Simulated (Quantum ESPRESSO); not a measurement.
Input of a Quantum ESPRESSO 7.5 run:

File pw.in:

```
&CONTROL
  calculation = 'scf'
  prefix = 'pwscf'
  outdir = './tmp'
  pseudo_dir = './pseudo'
  tprnfor = .true.
  tstress = .true.
  disk_io = 'nowf'
/
&SYSTEM
  ibrav = 0
  nat = 5
  ntyp = 3
  ecutwfc = 56
  ecutrho = 448
  nbnd = 34
  occupations = 'smearing'
  smearing = 'fd'
  degauss = 0.00367493
  nspin = 2
  starting_magnetization(1) = 0
  starting_magnetization(2) = 0.1875
  starting_magnetization(3) = 0
/
&ELECTRONS
  conv_thr = 1d-09
  electron_maxstep = 120
  mixing_beta = 0.3
/
ATOMIC_SPECIES
Ba   137.3270 ba_pbesol_v1.uspp.F.UPF
Fe    55.8450 fe_pbesol_v1.5.uspp.F.UPF
O     15.9990 o_pbesol_v1.2.uspp.F.UPF
CELL_PARAMETERS angstrom
   4.0200000000    0.0000000000    0.0000000000
   0.0000000000    4.0200000000    0.0000000000
   0.0000000000    0.0000000000    4.0200000000
ATOMIC_POSITIONS angstrom
Ba     0.0000000000    0.0000000000    0.0000000000
Fe     2.0100000000    2.0100000000    2.0100000000
O      2.0100000000    0.0000000000    2.0100000000
O      0.0000000000    2.0100000000    2.0100000000
O      2.0100000000    2.0100000000    0.0000000000
K_POINTS automatic
5 5 5 0 0 0
```

Potentials or basis: GBRV 1.5 PBEsol.

The run is started by

```console
$ OMP_NUM_THREADS=1 mpirun -n 2 pw.x -nk 2 -in pw.in > pw.out
```

Estimate the absolute moment.

3.85 μB per cell.

Estimate the site moments.

Ba +0.01; Fe +2.97; O +0.16 μB.

Caveat: the k mesh is coarse; a cell with one magnetic atom can't hold antiferromagnetic order, which such compounds often take; semilocal functionals often make such compounds metallic where correlation or magnetic order opens a gap, which also shifts bond lengths. Spin-orbit coupling is left out, which matters for the levels of Ba.

Run time: the PBEsol single point behind this (5 atoms in its input) took 39 s of wall time on 2 MPI ranks of Arm Neoverse V2. The host was shared with other jobs.
